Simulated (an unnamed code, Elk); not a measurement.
## Where the states of AlFe lie

```
Al Fe
1.0
     2.84551    0.00000    0.00000
     0.00000    2.84551    0.00000
     0.00000    0.00000    2.84551
Al Fe
1 1
Direct
  0.00000 0.00000 0.00000
  0.50000 0.50000 0.50000
```

The cell is the one relaxed in the Materials Project (mp-2658), not relaxed further here; entries there can be hypothetical.

Runs of this kind can end on a higher state of the open shell or of the magnetic order, so this needn't be the ground state of the method.

The calculation used DFT, PBE, all-electron APW+lo, Dirac cores, scalar-relativistic bands (Elk 11.2.3 with local patches).

Numerical set-up: a Γ-centred 10×10×10 k mesh, Fermi–Dirac smearing of 0.0816 eV, R·Kmax = 8 on the mean sphere radius, lmax = 10, spin-polarised from start moments Fe2 up, ending with a cell moment of 0.70 μB; Elk's stock basis has no local orbital for empty d or f shells, so empty levels can lie too high; the unnamed code's LAPW agrees with Elk's plain run of this crystal in finding no gap and within 0.2 μB a magnetic atom in the moment (where the two part, Elk's levels and gaps are left out).

States per eV and cell, averaged over 0.6 eV, from -9.6 to 5.9 eV, with energies (bin centres) from the Fermi level; empty bins are left out. The partial columns, the largest 5 alone, are parts inside the muffin-tin spheres by angular momentum, or the part between the spheres (interstitial), summed over atoms of an element and both spins.

```json
{"E (eV)": "-9.4", "spin-up": "0.09", "spin-down": "0.09", "Fe d": "0.00", "interstitial": "0.09", "Al p": "0.00", "Al s": "0.04", "Fe p": "0.00"}
{"E (eV)": "-8.8", "spin-up": "0.11", "spin-down": "0.11", "Fe d": "0.00", "interstitial": "0.12", "Al p": "0.01", "Al s": "0.05", "Fe p": "0.01"}
{"E (eV)": "-8.2", "spin-up": "0.13", "spin-down": "0.13", "Fe d": "0.00", "interstitial": "0.14", "Al p": "0.01", "Al s": "0.06", "Fe p": "0.01"}
{"E (eV)": "-7.6", "spin-up": "0.16", "spin-down": "0.16", "Fe d": "0.01", "interstitial": "0.16", "Al p": "0.02", "Al s": "0.07", "Fe p": "0.02"}
{"E (eV)": "-7.1", "spin-up": "0.19", "spin-down": "0.19", "Fe d": "0.02", "interstitial": "0.20", "Al p": "0.02", "Al s": "0.08", "Fe p": "0.03"}
{"E (eV)": "-6.5", "spin-up": "0.24", "spin-down": "0.23", "Fe d": "0.03", "interstitial": "0.24", "Al p": "0.02", "Al s": "0.11", "Fe p": "0.04"}
{"E (eV)": "-5.9", "spin-up": "0.28", "spin-down": "0.26", "Fe d": "0.07", "interstitial": "0.26", "Al p": "0.03", "Al s": "0.11", "Fe p": "0.04"}
{"E (eV)": "-5.3", "spin-up": "0.33", "spin-down": "0.29", "Fe d": "0.13", "interstitial": "0.28", "Al p": "0.04", "Al s": "0.10", "Fe p": "0.03"}
{"E (eV)": "-4.8", "spin-up": "0.28", "spin-down": "0.29", "Fe d": "0.14", "interstitial": "0.25", "Al p": "0.05", "Al s": "0.06", "Fe p": "0.03"}
{"E (eV)": "-4.2", "spin-up": "0.31", "spin-down": "0.28", "Fe d": "0.16", "interstitial": "0.26", "Al p": "0.07", "Al s": "0.03", "Fe p": "0.03"}
{"E (eV)": "-3.6", "spin-up": "0.72", "spin-down": "0.43", "Fe d": "0.42", "interstitial": "0.44", "Al p": "0.13", "Al s": "0.03", "Fe p": "0.05"}
{"E (eV)": "-3.0", "spin-up": "0.76", "spin-down": "0.76", "Fe d": "0.70", "interstitial": "0.52", "Al p": "0.16", "Al s": "0.02", "Fe p": "0.06"}
{"E (eV)": "-2.4", "spin-up": "1.14", "spin-down": "0.82", "Fe d": "1.11", "interstitial": "0.57", "Al p": "0.15", "Al s": "0.01", "Fe p": "0.08"}
{"E (eV)": "-1.9", "spin-up": "0.88", "spin-down": "0.94", "Fe d": "1.21", "interstitial": "0.43", "Al p": "0.09", "Al s": "0.00", "Fe p": "0.06"}
{"E (eV)": "-1.3", "spin-up": "1.90", "spin-down": "0.75", "Fe d": "2.11", "interstitial": "0.38", "Al p": "0.06", "Al s": "0.00", "Fe p": "0.04"}
{"E (eV)": "-0.7", "spin-up": "2.08", "spin-down": "1.43", "Fe d": "2.90", "interstitial": "0.42", "Al p": "0.06", "Al s": "0.00", "Fe p": "0.05"}
{"E (eV)": "-0.1", "spin-up": "0.52", "spin-down": "2.18", "Fe d": "2.23", "interstitial": "0.32", "Al p": "0.04", "Al s": "0.00", "Fe p": "0.05"}
{"E (eV)": "0.5", "spin-up": "0.20", "spin-down": "0.82", "Fe d": "0.82", "interstitial": "0.12", "Al p": "0.01", "Al s": "0.00", "Fe p": "0.03"}
{"E (eV)": "1.0", "spin-up": "0.68", "spin-down": "0.23", "Fe d": "0.70", "interstitial": "0.12", "Al p": "0.03", "Al s": "0.00", "Fe p": "0.03"}
{"E (eV)": "1.6", "spin-up": "0.45", "spin-down": "0.74", "Fe d": "0.85", "interstitial": "0.17", "Al p": "0.06", "Al s": "0.01", "Fe p": "0.05"}
{"E (eV)": "2.2", "spin-up": "0.27", "spin-down": "0.44", "Fe d": "0.41", "interstitial": "0.16", "Al p": "0.05", "Al s": "0.01", "Fe p": "0.06"}
{"E (eV)": "2.8", "spin-up": "0.15", "spin-down": "0.24", "Fe d": "0.19", "interstitial": "0.10", "Al p": "0.04", "Al s": "0.01", "Fe p": "0.04"}
{"E (eV)": "3.3", "spin-up": "0.12", "spin-down": "0.13", "Fe d": "0.09", "interstitial": "0.08", "Al p": "0.03", "Al s": "0.00", "Fe p": "0.03"}
{"E (eV)": "3.9", "spin-up": "0.33", "spin-down": "0.19", "Fe d": "0.17", "interstitial": "0.17", "Al p": "0.03", "Al s": "0.02", "Fe p": "0.05"}
{"E (eV)": "4.5", "spin-up": "0.50", "spin-down": "0.42", "Fe d": "0.33", "interstitial": "0.28", "Al p": "0.05", "Al s": "0.08", "Fe p": "0.06"}
{"E (eV)": "5.1", "spin-up": "0.46", "spin-down": "0.53", "Fe d": "0.33", "interstitial": "0.30", "Al p": "0.07", "Al s": "0.13", "Fe p": "0.06"}
{"E (eV)": "5.7", "spin-up": "0.41", "spin-down": "0.46", "Fe d": "0.25", "interstitial": "0.29", "Al p": "0.08", "Al s": "0.10", "Fe p": "0.06"}
```

**Question.** Which of the resolved shells contributes most within 0.3 eV of the Fermi level?

**Answer.** Fe d, with 82 % of all states there; Fe p follows with 2 %.

**Question.** Where is the centre of the filled Fe d states between -15 eV and the top of the filled states?

**Answer.** -1.54 eV from the Fermi level.

Wall times with 2 atoms in the input: unnamed code, 52 s, on one thread (processor not recorded). The unnamed code was a development build.
